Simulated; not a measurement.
**Gd2In: frozen-core PAW against all-electron methods**

```xyz
6
Lattice="5.4130 0.0000 0.0000 -2.7065 4.6878 0.0000 0.0000 0.0000 6.7560" Properties=species:S:1:pos:R:3 pbc="T T T"
Gd    0.0000    3.1252    5.0670
Gd    2.7065    1.5626    1.6890
Gd    0.0000    0.0000    0.0000
Gd    0.0000    0.0000    3.3780
In    0.0000    3.1252    1.6890
In    2.7065    1.5626    5.0670
```

Atoms are numbered in the order listed.

Conventional cell: a = 5.413 Å, b = 5.413 Å, c = 6.756 Å, α = 90.00°, β = 90.00°, γ = 120.00°. Gd (atom 1) has 5 In at 3.13 to 3.38 Å and 6 Gd at 3.55 Å as nearest neighbours. Gd (atom 3) has 8 Gd at 3.38 to 3.55 Å and 6 In at 3.55 Å as nearest neighbours. In (atom 5) has 11 Gd at 3.13 to 3.55 Å as nearest neighbours.

The cell is COD entry 1522649, as deposited and not checked against the literature; nothing was relaxed.

Semilocal functionals without a Hubbard term describe localised f shells poorly; where the shell is localised, the real material differs.

The magnetic state is the one reached from the start moments; no search over orders was made, so it needn't be the ground state.

No spin–orbit coupling, which matters for the heavy atoms here.

Methods: DFT, PBE, PAW with the program's default frozen-core files, scalar-relativistic; DFT, PBE, all-electron LAPW, scalar-relativistic.

For PAW: a Γ-centred 7×7×5 k mesh, Fermi–Dirac smearing of 0.03 eV, cutoff 420 eV, spin-polarised from start moments Gd1 7, Gd2 7, Gd3 7, Gd4 7 μB. LAPW targets a basis error of 0.5 meV/atom. The runs share mesh, smearing and spin set-up. Plane-wave (PAW) pressures include the program's estimate of the Pulay term.

Stress and pressure are positive in compression.

Levels count from the Fermi level.

```
                              quantity     PAW    LAPW
                        pressure (GPa)    1.13    1.13
                       stress xx (GPa)    1.24    1.24
                       stress zz (GPa)    0.91    0.92
               moment of the cell (μB)  30.088  30.084
highest filled spin-up level at Γ (eV)  -0.183  -0.184
  lowest empty spin-up level at Γ (eV)   1.956   1.954
highest filled spin-up level at M (eV)  -0.073  -0.072
  lowest empty spin-up level at M (eV)   0.414   0.414
highest filled spin-up level at L (eV)  -0.103  -0.103
  lowest empty spin-up level at L (eV)   0.118   0.119
```

PAW's pressure differs from the LAPW value by about 0.01 GPa or less.

Cost: of two timed runs behind this (inputs of 6 atoms), the shorter needed 57 s of wall time and the longer 2.9 min, on 2 threads (processor not recorded). The program was a development build.
